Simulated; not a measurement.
SrIF (P4/nmm) from a database structure at its r2SCAN+rVV10 geometry, run in a PAW code at 4 levels of theory. No spin polarisation and no zero-point or thermal motion.

The r2SCAN input:
```yaml
crystal:
  lattice:
    - [4.2469318993, 0.0, 0.0]
    - [0.0, 4.2469318993, 0.0]
    - [0.0, 0.0, 8.7676465008]
  atoms:
    - { symbol: Sr, position: [0.5, 0.0, 0.1506502788] }
    - { symbol: Sr, position: [0.0, 0.5, 0.8493497212] }
    - { symbol: I, position: [0.5, 0.0, 0.6678281553] }
    - { symbol: I, position: [0.0, 0.5, 0.3321718447] }
    - { symbol: F, position: [0.5, 0.5, 0.0] }
    - { symbol: F, position: [0.0, 0.0, 0.0] }
kpoints:
  mp_grid: { grid: [6, 6, 4] }
  band_path:
    path:
      - [0.0, 0.0, 0.0]
      - [0.0, 0.5, 0.0]
      - [0.5, 0.5, 0.0]
      - [0.0, 0.0, 0.5]
      - [0.0, 0.5, 0.5]
      - [0.5, 0.5, 0.5]
    npoints: 1
hamiltonian:
  xc: r2scan
scf:
  occupations: { method: fixed }
  n_extra_bands: 5
output:
  forces: true
  stress: true
  eigenvalues: true
```

Main results, then, where recorded, the levels near the gap in eV from the Fermi energy (columns number the bands from 0), one row a point of the path (Γ, X, M, Z, R, A):
```
Crystal: 6 atoms, lattice volume = 158.137 Å³
Symmetry: 16 space group operations
Space group: P4/nmm (ITA 129)
```
```
Basis set: ecut = 500 eV, 3999 PW (Γ)
k-points: 30 of 144
SCF converged after 7 iterations
Free energy (F): -23798.847202 eV
Fermi energy:    5.663652 eV
--- Forces (eV/Å), atoms counted from 1 ---
  atom   1  Sr      0.00000      0.00000      0.02070
  atom   2  Sr      0.00000      0.00000    -0.02070
  atom   3  I       0.00000      0.00000      0.00054
  atom   4  I       0.00000      0.00000    -0.00054
  atom   5  F       0.00000      0.00000      0.00000
  atom   6  F       0.00000      0.00000      0.00000
--- Stress (GPa, compression-positive) ---
        0.854228       0.000000       0.000000
        0.000000       0.854228       0.000000
        0.000000       0.000000       0.926912
  P = ⅓ Tr σ = 0.8785 GPa (8.785 kbar)
```
```tsv
band_31	band_32	band_33	band_34	band_35	band_36
-0.168	0.000	0.000	5.015	5.016	5.228
-0.550	-0.214	-0.214	5.924	5.924	6.014
-1.317	-0.732	-0.732	5.416	5.416	7.272
-0.476	-0.027	-0.027	5.230	5.642	5.745
-0.448	-0.211	-0.211	6.026	6.026	6.238
-1.348	-0.727	-0.727	5.827	5.827	7.153
```

r2SCAN gives a direct gap of 5.01 eV at Γ.

**Question.** In the first input these blocks are replaced (the band path and keys that only write files left aside):
```yaml
kpoints:
  mp_grid: { grid: [4, 4, 2] }
hamiltonian:
  xc: hse06
```
What comes out?

**Answer.**
```
Basis set: ecut = 420 eV, 3077 PW (Γ)
k-points: 12 of 32
Exchange kernel: α = 0.2500, screened, ω = 0.2079 Å⁻¹, Wigner–Seitz truncation, v(0) = 1039.9723 eV·Å³, q-mesh 4×4×2
hybrid outer 1: dexx = +1.531e-2 eV, tail = 2.59e-5 eV
hybrid outer 2: dexx = +4.855e-7 eV, tail = 1.28e-8 eV, Δε = 2.58e-3 eV, ΔF = 4.62e-3 eV/Å
hybrid SCF converged: 2 outer / 11 inner (+2 warm-up)
Free energy (F): -23757.132211 eV
Fermi energy:    5.286222 eV
--- Forces (eV/Å), atoms counted from 1 ---
  atom   1  Sr      0.00000      0.00000      0.04372
  atom   2  Sr      0.00000      0.00000    -0.04372
  atom   3  I       0.00000      0.00000    -0.01486
  atom   4  I       0.00000      0.00000      0.01486
  atom   5  F       0.00000      0.00000      0.00000
  atom   6  F       0.00000      0.00000      0.00000
--- Stress (GPa, compression-positive) ---
        1.006083       0.000000       0.000000
        0.000000       1.006083       0.000000
        0.000000       0.000000       1.309887
  P = ⅓ Tr σ = 1.1074 GPa (11.074 kbar)
```
```tsv
band_31	band_32	band_33	band_34	band_35	band_36
-0.220	0.000	0.000	5.525	5.529	5.559
-0.599	-0.217	-0.217	6.458	6.458	6.612
-1.406	-0.788	-0.788	5.924	5.924	7.827
-0.502	-0.024	-0.024	5.768	6.124	6.248
-0.496	-0.215	-0.215	6.524	6.524	6.821
-1.436	-0.785	-0.785	6.279	6.279	7.798
```
HSE06 gives a direct gap of 5.53 eV at Γ. With the atoms held, the mean pressure is +1.1 GPa (compression positive). (The program warns that its thresholds are loose for a hybrid's stress.)

DDH-PBE0. Against the first input these blocks differ (the band path and keys that only write files left aside):
```yaml
crystal:
  # lattice and atoms as above
  host: atoms
kpoints:
  mp_grid: { grid: [4, 4, 2] }
hamiltonian:
  xc:
    exchange: pbe
    correlation: pbe
    exx: { coeff: inverse_dielectric }
```

```
ε∞ on k-mesh 4×4×2 of a primitive cell: xx 3.7093, yy 3.7093, zz 3.3683; 3/Tr ε∞, of that cell with its empty space = 0.2781122004883913
Basis set: ecut = 420 eV, 3077 PW (Γ)
k-points: 12 of 32
hybrid outer 1: dexx = +2.773e-2 eV, tail = 4.80e-5 eV
hybrid outer 2: dexx = +1.398e-6 eV, tail = 2.83e-8 eV, Δε = 4.25e-3 eV, ΔF = 1.21e-2 eV/Å
hybrid outer 3: dexx = +7.465e-10 eV, tail = 3.49e-10 eV, Δε = 8.29e-5 eV, ΔF = 1.37e-4 eV/Å
hybrid SCF converged: 3 outer / 14 inner (+2 warm-up)
Free energy (F): -23756.671069 eV
Fermi energy:    4.795211 eV
--- Forces (eV/Å), atoms counted from 1 ---
  atom   1  Sr      0.00000      0.00000      0.02468
  atom   2  Sr      0.00000      0.00000    -0.02468
  atom   3  I       0.00000      0.00000    -0.00888
  atom   4  I       0.00000      0.00000      0.00888
  atom   5  F       0.00000      0.00000      0.00000
  atom   6  F       0.00000      0.00000      0.00000
--- Stress (GPa, compression-positive) ---
        0.832172       0.000000       0.000000
        0.000000       0.832172       0.000000
        0.000000       0.000000       1.111682
  P = ⅓ Tr σ = 0.9253 GPa (9.253 kbar)
```
```tsv
band_31	band_32	band_33	band_34	band_35	band_36
-0.237	0.000	0.000	6.428	6.443	6.451
-0.622	-0.220	-0.220	7.384	7.384	7.548
-1.446	-0.817	-0.817	6.833	6.833	8.759
-0.516	-0.024	-0.024	6.694	7.031	7.162
-0.516	-0.218	-0.218	7.446	7.446	7.759
-1.477	-0.814	-0.814	7.185	7.185	8.727
```

With DDH-PBE0 the gap is 6.43 eV and direct, at Γ. The mean pressure at these positions is +0.9 GPa, compression counted positive. (The program warns that its thresholds are loose for a hybrid's stress.)

**Question.** In the first input these blocks are replaced (the band path and keys that only write files left aside):
```yaml
kpoints:
  mp_grid: { grid: [4, 4, 2] }
hamiltonian:
  xc: pbe0
```
What comes out?

**Answer.**
```
Basis set: ecut = 420 eV, 3077 PW (Γ)
k-points: 12 of 32
hybrid outer 1: dexx = +2.040e-2 eV, tail = 3.45e-5 eV
hybrid outer 2: dexx = +1.017e-6 eV, tail = 1.88e-8 eV, Δε = 2.78e-3 eV, ΔF = 1.26e-3 eV/Å
hybrid SCF converged: 2 outer / 11 inner (+2 warm-up)
Free energy (F): -23755.219940 eV
Fermi energy:    4.916458 eV
--- Forces (eV/Å), atoms counted from 1 ---
  atom   1  Sr      0.00000      0.00000      0.03525
  atom   2  Sr      0.00000      0.00000    -0.03525
  atom   3  I       0.00000      0.00000    -0.01536
  atom   4  I       0.00000      0.00000      0.01536
  atom   5  F       0.00000      0.00000      0.00000
  atom   6  F       0.00000      0.00000      0.00000
--- Stress (GPa, compression-positive) ---
        0.931485       0.000000       0.000000
        0.000000       0.931485       0.000000
        0.000000       0.000000       1.203033
  P = ⅓ Tr σ = 1.0220 GPa (10.220 kbar)
```
```tsv
band_31	band_32	band_33	band_34	band_35	band_36
-0.230	0.000	0.000	6.232	6.242	6.247
-0.614	-0.219	-0.219	7.176	7.176	7.337
-1.432	-0.807	-0.807	6.635	6.635	8.551
-0.512	-0.025	-0.025	6.487	6.833	6.965
-0.508	-0.217	-0.217	7.240	7.240	7.546
-1.463	-0.804	-0.804	6.989	6.989	8.520
```
With PBE0 the gap is 6.23 eV and direct, at Γ. With the atoms held, the mean pressure is +1.0 GPa (compression positive). The stress of a hybrid is loosely converged here.

Small level splittings and stresses of the hybrids carry the error of their coarser meshes.

Totals of different functionals can't be compared.

No spin-orbit coupling is included; it can move band edges with weight on the heavy atoms by tenths of an eV.

Time and hardware: 8 timed runs behind this (inputs of 6 atoms) needed 6.9 to 82 s of wall time each (median 50 s), on 4 threads of Arm Neoverse V1. Among them: PBE band structure, 6.9 s; r2SCAN single point, 7.4 s; r2SCAN+rVV10 relaxation, 42 s; HSE06 single point, 57 s; PBE0 single point, 57 s. Launch command: `dft run input.yaml --threads 4 --pin off --max-ram 5529MiB --backend cpu --events-out ev --progress --plain --runs-dir out`. Each time covers all that its run computed. The machines were shared with other jobs. The program was a development build.
